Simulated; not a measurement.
A run of the program:

The input input.yaml:

```yaml
crystal:
  lattice:
    - [4.0, 0.0, 0.0]
    - [0.0, 4.0, 0.0]
    - [0.0, 0.0, 4.0]
  atoms:
    - { symbol: Pt, position: [0.505398, 0.497133, 0.011572] }
    - { symbol: Pt, position: [0.507336, 0.007807, 0.504288] }
    - { symbol: Pt, position: [0.002428, 0.504633, 0.492831] }
    - { symbol: Sn, position: [-0.006824, 0.004308, -0.008313] }
hamiltonian:
  xc: pbesol
  pseudopotentials: { kind: paw }
kpoints:
  mp_grid: { grid: [7, 7, 7] }
scf:
  occupations: { method: fermi_dirac, width: 0.05 }
output:
  forces: true
  stress: true
  eigenvalues: true
```

Potentials or basis: built-in PAW.

Command:

```console
$ dft run input.yaml --threads 2 --pin off --max-ram 5632MiB --backend cpu --events-out ev --progress --plain --runs-dir out
```

Hardware: 2 threads of AMD EPYC 7R43 64-Core Processor (Zen 3), on a shared host.

Question: Estimate the wall time of this run.

Answer: It took 14 s on 2 threads of AMD EPYC 7R43 64-Core Processor (Zen 3), with other jobs on the host, peak memory 0.61 GiB. Counts: scf iterations 6, plane waves 1237, k points 172, bands 41.
